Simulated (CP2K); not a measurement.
Set up this calculation in CP2K 2026.2, as the native input.

| Item | Value |
| --- | --- |
| Task | atomic charges |
| Functional | PBE |
| Potentials or basis | GTH_POTENTIALS Hg GTH-PBE-q12, S GTH-BLYP-q6; DZVP-MOLOPT-SR-GTH basis |
| Density cutoff | 6123 eV |
| k mesh | 8 × 8 × 8 |
| Occupations | fermi-dirac, width 0.05 eV |
| Spin | no spin polarisation |
| SCF solver | diagonalisation with k points |
| Quickstep method | GPW |
| EPS_DEFAULT | 1.0E-9 |
| EPS_SCF | 1.0E-6 |
| MAX_SCF | 100 |
| SCF_GUESS | ATOMIC |
| k points reduced by the point group | yes |
| Mesh centred on Gamma | yes |
| CHOLESKY | OFF |
| EPS_EIGVAL | 1.0E-7 |
| MIXING METHOD | BROYDEN_MIXING |
| MIXING ALPHA | 0.4 |
| NBUFFER | 8 |
| NGRIDS | 4 |
| Basis sets | Hg DZVP-MOLOPT-SR-GTH-q12, S DZVP-MOLOPT-SR-GTH-q6 |
| Potentials | Hg GTH-PBE-q12 of GTH_POTENTIALS, S GTH-BLYP-q6 of GTH_POTENTIALS |
| ADDED_MOS | [10] |
| Hirshfeld SHAPE_FUNCTION | GAUSSIAN |
| VORONOI_RADII | COVALENT |
| REL_CUTOFF (Ry) | 60 Ry |
| MIXING BETA (1/bohr) | 1.5 1/bohr |
| CUTOFF of the grids | 450 Ry |

HgS:

```
Hg S
1.0
     3.94674    0.00000    0.00000
     1.97337    3.41798    0.00000
     1.97337    1.13933    3.22250
Hg S
1 1
Direct
  0.00000 0.00000 0.00000
  0.50000 0.50000 0.50000
```

Measurements of this composition are mostly on another form, of space group No. 152.

The input as run:

hgs_charges.inp

```
&GLOBAL
  PROJECT hgs_charges
  RUN_TYPE ENERGY_FORCE
  PRINT_LEVEL LOW
&END GLOBAL
&FORCE_EVAL
  METHOD QS
  STRESS_TENSOR ANALYTICAL
  &DFT
    BASIS_SET_FILE_NAME BASIS_MOLOPT
    POTENTIAL_FILE_NAME GTH_POTENTIALS
    &MGRID
      CUTOFF 450
      REL_CUTOFF 60
      NGRIDS 4
    &END MGRID
    &QS
      METHOD GPW
      EPS_DEFAULT 1.0E-9
    &END QS
    &KPOINTS
      SCHEME MONKHORST-PACK 8 8 8
      GAMMA_CENTERED T
      SYMMETRY T
      SYMMETRY_BACKEND SPGLIB
    &END KPOINTS
    &SCF
      SCF_GUESS ATOMIC
      EPS_SCF 1.0E-6
      MAX_SCF 100
      ADDED_MOS 10
      CHOLESKY OFF
      EPS_EIGVAL 1.0E-7
      &DIAGONALIZATION ON
        ALGORITHM STANDARD
      &END DIAGONALIZATION
      &MIXING ON
        METHOD BROYDEN_MIXING
        ALPHA 0.4
        BETA 1.5
        NBUFFER 8
      &END MIXING
      &SMEAR ON
        METHOD FERMI_DIRAC
        ELECTRONIC_TEMPERATURE 580.23
      &END SMEAR
    &END SCF
    &XC
      &XC_FUNCTIONAL
        &GGA_X_PBE
        &END GGA_X_PBE
        &GGA_C_PBE
        &END GGA_C_PBE
      &END XC_FUNCTIONAL
    &END XC
    &PRINT
      &KPOINTS ON
      &END KPOINTS
      &MULLIKEN ON
      &END MULLIKEN
      &MO ON
        ENERGIES T
        OCCUPATION_NUMBERS T
        &EACH
          QS_SCF 0
        &END EACH
        ADD_LAST NUMERIC
      &END MO
      &LOWDIN ON
      &END LOWDIN
      &HIRSHFELD ON
        SHAPE_FUNCTION GAUSSIAN
      &END HIRSHFELD
      &VORONOI ON
        VORONOI_RADII COVALENT
      &END VORONOI
    &END PRINT
  &END DFT
  &SUBSYS
    &CELL
      ABC 3.9467377124 3.9467377124 3.9467377124
      ALPHA_BETA_GAMMA 60.0000000005 60.0000000000 59.9999999999
      PERIODIC XYZ
    &END CELL
    &COORD
      Hg  0.0000000000 0.0000000000 0.0000000000
      S   3.9467377124 2.2786500806 1.6112489240
    &END COORD
    &KIND Hg
      BASIS_SET DZVP-MOLOPT-SR-GTH-q12
      POTENTIAL GTH-PBE-q12
    &END KIND
    &KIND S
      BASIS_SET DZVP-MOLOPT-SR-GTH-q6
      POTENTIAL GTH-BLYP-q6
    &END KIND
    &PRINT
      &ATOMIC_COORDINATES ON
      &END ATOMIC_COORDINATES
      &CELL ON
      &END CELL
    &END PRINT
  &END SUBSYS
  &PRINT
    &FORCES ON
    &END FORCES
    &STRESS_TENSOR ON
    &END STRESS_TENSOR
  &END PRINT
&END FORCE_EVAL
```

Potentials or basis: GTH_POTENTIALS Hg GTH-PBE-q12, S GTH-BLYP-q6; DZVP-MOLOPT-SR-GTH basis.

Launch:

```bash
$ OMP_NUM_THREADS=1 cp2k.psmp -i hgs_charges.inp -o hgs_charges.out
```

Results of the run:

```
Pressure               : 0.4 GPa
Band gap on the k mesh : none (metal or under the smearing width)
Mulliken charges       : Hg +0.04; S -0.04 e
Hirshfeld charges      : Hg -1.09; S +1.09 e
Voronoi charges        : Hg -0.30; S +0.30 e
```

Caveat: Hirshfeld charges from Gaussian shapes aren't those from atomic densities; Mulliken charges move with the basis; the potentials were made for another functional, which shifts forces and pressure; the basis of atomic orbitals isn't converged, which shifts pressures, moduli and gaps.

It took 21 s on 1 thread of Arm Neoverse V1, with other jobs on the host, peak memory 0.27 GiB.
